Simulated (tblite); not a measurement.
## A script for RbAu (GFN2-xTB)

These are simulated results from tblite 0.8.0, not measurements. The cell began as a database structure and was relaxed with r2SCAN in plane waves (unnamed code). All runs are without spin polarisation.

It is cubic, Pm-3m (No. 221); conventional cell a = 4.100 Å, 34.45 Å³ an atom. Rb is surrounded by 8 Au at 3.55 Å; Au is surrounded by 8 Rb at 3.55 Å.

tblite solves periodic systems at the zone centre alone, so the script builds a cluster of 2×2×2 conventional cells (16 atoms), which folds in a coarse mesh of k points.

The script, run.py:

```python
import json
from ase import Atoms
from ase.build import make_supercell
from ase.units import Bohr, GPa, Hartree
from tblite.interface import Calculator

atoms = Atoms(['Rb', 'Au'],
              cell=[[4.09966562, 0.0, 0.0], [0.0, 4.09966562, 0.0], [0.0, 0.0, 4.09966562]],
              scaled_positions=[[0.5, 0.5, 0.5], [0.0, 0.0, 0.0]],
              pbc=True)
cluster = make_supercell(atoms, [[2, 0, 0], [0, 2, 0], [0, 0, 2]])
calc = Calculator('GFN2-xTB', cluster.numbers, cluster.positions / Bohr, lattice=cluster.cell[:] / Bohr, periodic=cluster.pbc)
calc.set('temperature', 0.02 / Hartree)
calc.set('max-iter', 150)
res = calc.singlepoint()
levels = res.get('orbital-energies') * Hartree
nv = round(res.get('orbital-occupations').sum() / 2)
cells = len(cluster) // len(atoms)
out = {'energy_per_cell': res.get('energy') * Hartree / cells, 'homo': levels[nv - 1], 'lumo': levels[nv],
       'stress': (-res.get('virial') * Hartree / cluster.get_volume() / GPa).tolist(), 'charges': res.get('charges')[:len(atoms)].tolist(), 'electrons': 2 * nv / cells}
json.dump(out, open('results.json', 'w'))
for key, value in out.items():
    print(key, value)
```

Command: `python run.py`. It took 1.4 s on 1 thread of Intel(R) Xeon(R) 6975P-C (Granite Rapids), with other jobs on the host, peak memory 0.09 GiB.

Output:

```
------------------------------------------------------------
  cycle        total energy    energy error   density error
------------------------------------------------------------
      1     -31.11554401417  -3.1171694E+01   2.6520215E-01
      2     -32.08600162236  -9.7045761E-01   7.9442688E-02
      3     -31.76800830104   3.1799332E-01   1.2713975E-01
      4     -30.92620628572   8.4180202E-01   2.8387604E-01
      5     -32.02773537036  -1.1015291E+00   8.7778867E-02
      6     -32.02951912946  -1.7837591E-03   8.7049341E-02
      7     -32.10273879679  -7.3219667E-02   5.5390470E-02
      8     -32.11700813394  -1.4269337E-02   3.6267728E-02
      9     -32.09602990102   2.0978233E-02   4.7859422E-02
     10     -32.11520573623  -1.9175835E-02   3.5970826E-02
     11     -31.81359195425   3.0161378E-01   1.0701373E-01
     12     -32.08388318955  -2.7029124E-01   5.7529675E-02
     13     -32.09650001510  -1.2616826E-02   5.3664942E-02
     14     -32.10095438973  -4.4543746E-03   4.4539657E-02
     15     -31.89550151647   2.0545287E-01   8.8821946E-02
     16     -32.09353161301  -1.9803010E-01   5.1622476E-02
     17     -32.09156577075   1.9658423E-03   5.3454328E-02
     18     -32.10288738519  -1.1321614E-02   4.5996443E-02
     19     -32.10512605637  -2.2386712E-03   4.0778126E-02
     20     -31.85783004811   2.4729601E-01   9.5213731E-02
     21     -32.09535113220  -2.3752108E-01   4.9430369E-02
     22     -32.10047474858  -5.1236164E-03   5.0944653E-02
     23     -32.10564694996  -5.1722014E-03   4.0465684E-02
     24     -31.94563918665   1.6000776E-01   7.9715195E-02
     25     -32.09882778367  -1.5318860E-01   4.6387456E-02
     26     -32.11268137311  -1.3853589E-02   3.7337758E-02
     27     -31.85168690504   2.6099447E-01   9.6229000E-02
     28     -32.09619970424  -2.4451280E-01   4.8673052E-02
     29     -32.10373959458  -7.5398903E-03   4.1698315E-02
     30     -32.14851969886  -4.4780104E-02   1.8885535E-02
     31     -31.83396910375   3.1455060E-01   9.9537499E-02
     32     -32.08765499176  -2.5368589E-01   5.5569079E-02
     33     -32.09920134488  -1.1546353E-02   4.5870615E-02
     34     -32.12110869314  -2.1907348E-02   3.3754760E-02
     35     -31.84341644903   2.7769224E-01   9.7672941E-02
     36     -32.09149514597  -2.4807870E-01   5.2519950E-02
     37     -32.09628622117  -4.7910752E-03   4.8469139E-02
     38     -32.09648800301  -2.0178184E-04   4.8287304E-02
     39     -32.09828287738  -1.7948744E-03   4.6732272E-02
     40     -32.14660072130  -4.8317844E-02   2.0203529E-02
     41     -31.84140012775   3.0520059E-01   9.8022761E-02
     42     -32.08874641851  -2.4734629E-01   5.4744747E-02
     43     -32.10222295177  -1.3476533E-02   4.3260893E-02
     44     -31.84421492465   2.5800803E-01   9.7538659E-02
     45     -32.10158714879  -2.5737222E-01   4.3687770E-02
     46     -32.09938232118   2.2048276E-03   4.5814986E-02
     47     -32.10261712457  -3.2348034E-03   4.2727164E-02
     48     -32.10123967617   1.3774484E-03   4.4027304E-02
     49     -32.10080442896   4.3524721E-04   4.4380902E-02
     50     -32.11133263879  -1.0528210E-02   3.7946219E-02
[... 5 lines left out ...]
     56     -31.82742062974   2.8841791E-01   1.0164592E-01
     57     -32.08600862317  -2.5858799E-01   5.6478641E-02
     58     -32.10450204006  -1.8493417E-02   4.1150567E-02
     59     -31.83112162918   2.7338041E-01   1.0035431E-01
     60     -32.08685683309  -2.5573520E-01   5.5952472E-02
     61     -32.10193772525  -1.5080892E-02   4.3336674E-02
     62     -31.93028909742   1.7164863E-01   8.2539342E-02
     63     -32.08660880969  -1.5631971E-01   5.6287353E-02
     64     -32.10056759725  -1.3958788E-02   4.4626916E-02
     65     -32.09948988980   1.0777074E-03   4.5616945E-02
     66     -32.10191779619  -2.4279064E-03   4.3352589E-02
     67     -31.98513223381   1.1678556E-01   7.1861119E-02
     68     -32.09081352624  -1.0568129E-01   5.3078363E-02
     69     -32.10593574474  -1.5122219E-02   4.0288822E-02
     70     -31.83353228859   2.7240346E-01   9.9677319E-02
     71     -32.08419698608  -2.5066470E-01   5.7918806E-02
     72     -32.10037075119  -1.6173765E-02   4.4807718E-02
     73     -32.11128462289  -1.0913872E-02   3.7915643E-02
     74     -32.10809853696   3.1860859E-03   3.9274202E-02
     75     -32.15641166519  -4.8313128E-02   1.1217551E-02
     76     -32.10381270940   5.2598956E-02   4.1680175E-02
     77     -32.00006354056   1.0374917E-01   6.8690294E-02
     78     -32.08828360708  -8.8220067E-02   5.5011729E-02
     79     -32.10297556323  -1.4691956E-02   4.2364296E-02
     80     -31.86179650078   2.4117906E-01   9.4474716E-02
     81     -32.08232392994  -2.2052743E-01   5.9324857E-02
     82     -32.10113970318  -1.8815773E-02   4.4096891E-02
     83     -32.12574460607  -2.4604903E-02   3.1710651E-02
     84     -32.13251918335  -6.7745773E-03   2.8456228E-02
     85     -32.15603513440  -2.3515951E-02   1.1695845E-02
     86     -32.10616908299   4.9866051E-02   4.0194489E-02
     87     -31.98484617335   1.2132291E-01   7.1918132E-02
     88     -32.08667039380  -1.0182422E-01   5.6202641E-02
     89     -32.10133566283  -1.4665269E-02   4.3910692E-02
     90     -32.16068004286  -5.9344380E-02   2.0850755E-03
     91     -32.10854710835   5.2132935E-02   3.9106957E-02
     92     -31.87286737077   2.3567974E-01   9.2597574E-02
     93     -32.08313170612  -2.1026434E-01   5.8742072E-02
     94     -32.10091906670  -1.7787361E-02   4.4312639E-02
     95     -32.12125500856  -2.0335942E-02   3.3717827E-02
     96     -32.14613996859  -2.4884960E-02   2.0478177E-02
     97     -32.10672374586   3.9416223E-02   3.9917365E-02
     98     -32.14404011547  -3.7316370E-02   2.1891396E-02
     99     -32.10537669990   3.8663416E-02   4.0605613E-02
    100     -32.10505709144   3.1960846E-04   4.0787497E-02
    101     -32.10619508437  -1.1379929E-03   4.0166403E-02
    102     -32.11119856710  -5.0034827E-03   3.7952242E-02
    103     -32.09757445756   1.3624110E-02   4.7426328E-02
    104     -32.04355344360   5.4021014E-02   5.8539377E-02
    105     -32.09448029539  -5.0926852E-02   5.0065455E-02
    106     -32.15196673436  -5.7486439E-02   1.5921639E-02
    107     -32.13185620581   2.0110529E-02   2.8799546E-02
    108     -31.83409145044   2.9776476E-01   9.9514551E-02
    109     -32.08670364576  -2.5261220E-01   5.6012262E-02
    110     -32.10760946992  -2.0905824E-02   3.9508446E-02
    111     -31.83070680259   2.7690267E-01   1.0045458E-01
    112     -32.08622206882  -2.5551527E-01   5.6341643E-02
    113     -32.10490957433  -1.8687506E-02   4.0887442E-02
    114     -31.90740052458   1.9750905E-01   8.6642213E-02
    115     -32.08965787046  -1.8225735E-01   5.3899863E-02
    116     -32.09930427079  -9.6464003E-03   4.5823038E-02
    117     -32.10093669268  -1.6324219E-03   4.4320065E-02
    118     -32.10097197655  -3.5283878E-05   4.4273350E-02
    119     -32.06749165199   3.3480325E-02   5.2160914E-02
    120     -32.09483918594  -2.7347534E-02   4.9769649E-02
    121     -32.15217214646  -5.7332961E-02   1.5717750E-02
    122     -32.14898934997   3.1827965E-03   1.8475997E-02
    123     -32.10511186693   4.3877483E-02   4.0792524E-02
    124     -31.83921632208   2.6589554E-01   9.8435780E-02
    125     -32.07697078432  -2.3775446E-01   6.2968538E-02
    126     -32.10176077317  -2.4789989E-02   4.3516721E-02
    127     -32.10192596799  -1.6519482E-04   4.3360772E-02
    128     -32.10260901172  -6.8304373E-04   4.2726746E-02
    129     -31.89692746550   2.0568155E-01   8.8489145E-02
    130     -32.16074678950  -2.6381932E-01   3.9237309E-03
    131     -32.08508286355   7.5663926E-02   5.7362566E-02
    132     -32.10373195632  -1.8649093E-02   4.1725809E-02
    133     -31.84497013948   2.5876182E-01   9.7371304E-02
    134     -32.08613237390  -2.4116223E-01   5.6506295E-02
    135     -32.10458860542  -1.8456232E-02   4.1089764E-02
    136     -31.83820015970   2.6638845E-01   9.8634896E-02
    137     -32.08599931164  -2.4779915E-01   5.6573707E-02
    138     -32.10450699133  -1.8507680E-02   4.1145811E-02
    139     -31.84177373894   2.6273325E-01   9.7950178E-02
    140     -32.08606376022  -2.4429002E-01   5.6543854E-02
    141     -32.10438977430  -1.8326014E-02   4.1224684E-02
    142     -31.84324292687   2.6114685E-01   9.7680082E-02
    143     -32.08606296429  -2.4282004E-01   5.6549661E-02
    144     -32.10423770681  -1.8174743E-02   4.1332834E-02
    145     -31.86434453470   2.3989317E-01   9.4035875E-02
    146     -32.08550099749  -2.2115646E-01   5.7003774E-02
    147     -32.10224873012  -1.6747733E-02   4.3071629E-02
    148     -32.10317879860  -9.3006848E-04   4.2204197E-02
    149     -32.10417808526  -9.9928666E-04   4.1377475E-02
    150     -31.91157104513   1.9260704E-01   8.5903738E-02
------------------------------------------------------------

 total:                                   0.966 sec
tblite.exceptions.TBLiteRuntimeError: SCF not converged in 150 cycles
```

The self-consistent cycle didn't converge within its limit, so this run gives no property of the crystal.

xTB was fitted mostly to molecules, and a small cluster samples few k points, so gaps, pressures and kinks along a curve can be far from a solid's.

No spin-orbit coupling is included; it can move band edges with weight on the heavy atoms by tenths of an eV.
